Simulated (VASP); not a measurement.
Wanted: the native input for a VASP 6.6.1 run.

```yaml
Task: band structure
Functional: PBE
Potentials_or_basis: VASP PAW PBE potentials, release 54 (Tl, Cl)
Cutoff: 900 eV
k_mesh: 7 × 7 × 7
Occupations: fermi-dirac, width 0.05 eV
Spin: no spin polarisation
Further_INCAR_settings: ALGO = Normal; EDIFF = 1e-07
```

The structure of TlCl lies in POSCAR:

```
TlCl
1.0
    0.0000000000      3.2195507644      3.2195507644
    3.2195507644      0.0000000000      3.2195507644
    3.2195507644      3.2195507644      0.0000000000
Tl Cl
1 1
Direct
    0.0000000000      0.0000000000      0.0000000000
    0.5000000000      0.5000000000      0.5000000000
```

The cell comes from a database or a generator and needn't be the stable form of this composition.

These files were run (other wordings do the same):

INCAR

```
ALGO = Normal
EDIFF = 1E-7
ENCUT = 900
GGA = PE
ISIF = 2
ISMEAR = -1
LASPH = True
LCHARG = False
LREAL = False
LWAVE = False
NELM = 80
PREC = Accurate
SIGMA = 0.05
```

KPOINTS

```
k-points
0
Gamma
  7 7 7
```

KPOINTS_OPT

```
path GXWKGLUWLK,UX
10
line-mode
reciprocal
 0.0000000000  0.0000000000  0.0000000000  G
 0.5000000000  0.0000000000  0.5000000000  X

 0.5000000000  0.0000000000  0.5000000000  X
 0.5000000000  0.2500000000  0.7500000000  W

 0.5000000000  0.2500000000  0.7500000000  W
 0.3750000000  0.3750000000  0.7500000000  K

 0.3750000000  0.3750000000  0.7500000000  K
 0.0000000000  0.0000000000  0.0000000000  G

 0.0000000000  0.0000000000  0.0000000000  G
 0.5000000000  0.5000000000  0.5000000000  L

 0.5000000000  0.5000000000  0.5000000000  L
 0.6250000000  0.2500000000  0.6250000000  U

 0.6250000000  0.2500000000  0.6250000000  U
 0.5000000000  0.2500000000  0.7500000000  W

 0.5000000000  0.2500000000  0.7500000000  W
 0.5000000000  0.5000000000  0.5000000000  L

 0.5000000000  0.5000000000  0.5000000000  L
 0.3750000000  0.3750000000  0.7500000000  K

 0.6250000000  0.2500000000  0.6250000000  U
 0.5000000000  0.0000000000  0.5000000000  X
```

Potentials or basis: VASP PAW PBE potentials, release 54 (Tl, Cl).

Launch:

```bash
$ cat potpaw_PBE.54/Tl/POTCAR potpaw_PBE.54/Cl/POTCAR > POTCAR
$ mpirun -np 1 vasp_std > vasp.out
```

It gave:

- Pressure: 0.5 GPa
- Band gap on the k mesh: 2.72 eV, direct
- Band gap along the path: 2.43 eV, direct

Caveat: spin-orbit coupling is left out, which as a rule narrows the gap of such compounds by several tenths of an eV; the mesh misses the band edges, which the band path finds closer together.

Wall time 58 s on 1 thread of Intel(R) Xeon(R) 6975P-C (Granite Rapids) (shared host), peak memory 0.33 GiB.
